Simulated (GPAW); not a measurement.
Set up this calculation in GPAW 26.7.0, as an ASE script.

| Quantity | Value |
| --- | --- |
| Task | dielectric tensor |
| Functional | LDA |
| Potentials or basis | the program's PAW data sets (release 1.2.1) made for this functional |
| Cutoff | 600 eV |
| Basis | pw |
| k mesh | 7 × 7 × 7 |
| Occupations | fermi-dirac, width 0.001 eV |
| Spin | no spin polarisation |
| Response ecut | 80 eV |
| Maxiter | 150 |
| Response k mesh | 14 × 14 × 14 |
| Response bands | 39 |
| Kernels | ["RPA", "ALDA_X", "ALDA"] |
| Coarser k mesh | 10 × 10 × 10 |

The system is SrC2.

```xyz
3
Lattice="-2.0572 2.0572 3.3830 2.0572 -2.0572 3.3830 2.0572 2.0572 -3.3830" Properties=species:S:1:pos:R:3 pbc="T T T"
Sr    0.0000    0.0000    0.0000
C     0.0000    0.0000    3.9784
C     0.0000    0.0000    2.7876
```

These files were run (other wordings do the same):

run.py

```python
import numpy as np
from ase import Atoms
from ase.dft.bandgap import bandgap
from ase.io import write
from gpaw import GPAW, PW
from gpaw.response.df import DielectricFunction

atoms = Atoms(['Sr', 'C', 'C'],
              cell=[[-2.05715, 2.05715, 3.383],
                    [2.05715, -2.05715, 3.383],
                    [2.05715, 2.05715, -3.383]],
              scaled_positions=[[0.0, 0.0, 0.0],
                                [0.588, 0.588, 0.0],
                                [0.412, 0.412, 0.0]],
              pbc=True)

calc = GPAW(mode=PW(600),
            xc='LDA',
            kpts={'size': (7, 7, 7), 'gamma': True},
            occupations={'name': 'fermi-dirac', 'width': 0.001},
            nbands=19,
            convergence={'density': 1e-06},
            maxiter=150,
            txt='gpaw.txt')
atoms.calc = calc
energy = atoms.get_potential_energy()
calc.write('gs.gpw')
write('result.traj', atoms)
print(f'Energy: {energy:.6f} eV')
print('Fermi level:', round(calc.get_fermi_level(), 4), 'eV')
print(f'Gap: {bandgap(calc)[0]:.4f} eV, direct: {bandgap(calc, direct=True)[0]:.4f} eV')

for size in [(10, 10, 10), (14, 14, 14)]:
    name = 'x'.join(str(n) for n in size)
    dense = calc.fixed_density(kpts={'size': size, 'gamma': True},
                               nbands=45, convergence={'bands': 39, 'eigenstates': 1e-7},
                               update_fermi_level=True, txt=f'dense-{name}.txt')
    dense.write(f'{name}.gpw', mode='all')
    df = DielectricFunction(f'{name}.gpw', frequencies=np.array([0.0]), hilbert=False, eta=0.001,
                            ecut=80, nbands=39, intraband=False, txt=f'df-{name}.txt')
    for xc in ['RPA', 'ALDA_X', 'ALDA']:
        for direction in ['x', 'y', 'z', [0, 1, 1], [1, 0, 1], [1, 1, 0]]:
            e0, e = df.get_macroscopic_dielectric_constant(xc=xc, direction=direction)
            print(f'{name} {xc} {direction}: {e0:.4f} without, {e:.4f} with local fields')
```

Potentials or basis: the program's PAW data sets (release 1.2.1) made for this functional, pw.

Launch:

```sh
$ OMP_NUM_THREADS=1 python run.py
```

It gave:

```json
{"Band gap on the k mesh": "1.85 eV, indirect (least direct gap 2.64 eV)", "Electronic dielectric tensor (diagonal)": "3.13, 3.13, 3.61"}
```

Caveat: the long-wavelength limit can be off by a per cent or two.

Wall time 13 min on 1 thread of Arm Neoverse V2, with other jobs on the host, peak memory 1.6 GiB.
